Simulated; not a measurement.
## Ge: changes ranked by their effect on the gap on the k mesh

```xyz
2
Lattice="0.0000 2.8374 2.8374 2.8374 0.0000 2.8374 2.8374 2.8374 0.0000" Properties=species:S:1:pos:R:3 pbc="T T T"
Ge    0.0000    0.0000    0.0000
Ge    1.4187    1.4187    1.4187
```

Atom numbers follow the list: Ge1, Ge2.

The cell is the one relaxed in the Materials Project (mp-32), not relaxed further here; entries there can be hypothetical.

Level of theory: DFT, r2SCAN, all-electron LAPW, scalar-relativistic.

Numerical set-up: a Γ-centred 11×11×11 k mesh, Fermi–Dirac smearing of 0.05 eV, basis error target 1 meV/atom, no spin polarisation.

Semilocal functionals give too small gaps.

In this reference run the gap on the k mesh is 0.36 eV. Each change below is made alone, on the same k mesh, with fractional coordinates held unless an atom is moved; x, y and z are the Cartesian axes.

(1) One change shifts the gap on the k mesh by +0.16 eV. Which?
A. volume scaled by 1.02
B. functional lda
C. no relativity
D. volume scaled by 0.98
E. volume scaled by 0.9405

Answers

(1) D. The others give: volume scaled by 0.9405, +0.30 eV; functional lda, -0.36 eV; no relativity, +0.44 eV; volume scaled by 1.02, -0.19 eV.

Run times: 6 timed runs behind this (inputs of 2 atoms) took 20 to 26 s of wall time each (median 21 s), on one thread (processor not recorded). The program was a development build.
